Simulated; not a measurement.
Input and command of a plane-wave DFT calculation:

```yaml
crystal:
  lattice:
    - [4.5925856802, 0.0, 0.0]
    - [0.0, 9.5731211224, 0.0]
    - [0.0, 0.0, 2.9745879087]
  atoms:
    - { symbol: Al, position: [0.4138788425, 0.3309999376, 0.5504271531] }
    - { symbol: Al, position: [0.5861211575, 0.6690000624, 0.4495728469] }
    - { symbol: Al, position: [0.9138788425, 0.1690000624, 0.0504271531] }
    - { symbol: Al, position: [0.0861211575, 0.8309999376, -0.0504271531] }
    - { symbol: O, position: [0.7315554157, 0.2226862084, 0.5496383815] }
    - { symbol: O, position: [0.0, 0.0, 0.0] }
    - { symbol: O, position: [0.7684445843, 0.7226862084, -0.0496383815] }
    - { symbol: O, position: [0.2315554157, 0.2773137916, 0.0496383815] }
    - { symbol: O, position: [0.2684445843, 0.7773137916, 0.4503616185] }
    - { symbol: O, position: [0.5, 0.5, 0.5] }
basis:
  ecutwfc: 420
kpoints:
  mp_grid: { grid: [6, 4, 8] }
hamiltonian:
  xc: lda
scf:
  occupations: { method: gaussian, width: 0.05 }
output:
  forces: true
  stress: true
  eigenvalues: true
relax:
  adjacent_minimum: "off"
  f_tol: 0.008
  max_steps: 80
  cell: { stress_tol: 0.08 }
```

```bash
dft run input.yaml --threads 2 --pin off --max-ram 5120MiB --backend cpu --events-out ev --progress --plain --runs-dir out
```

Processor: AMD EPYC 7R43 64-Core Processor (Zen 3), 2 threads, on a host shared with other jobs.

Task: Estimate time, memory and problem size.

Result: About 110 s on 2 threads of AMD EPYC 7R43 64-Core Processor (Zen 3) (shared host), peak memory 0.58 GiB. It solves 34 bands at 78 k points (the mesh reduced by symmetry) with about 2557 plane waves (on the last cell), in 49 SCF iterations over 8 ionic steps.
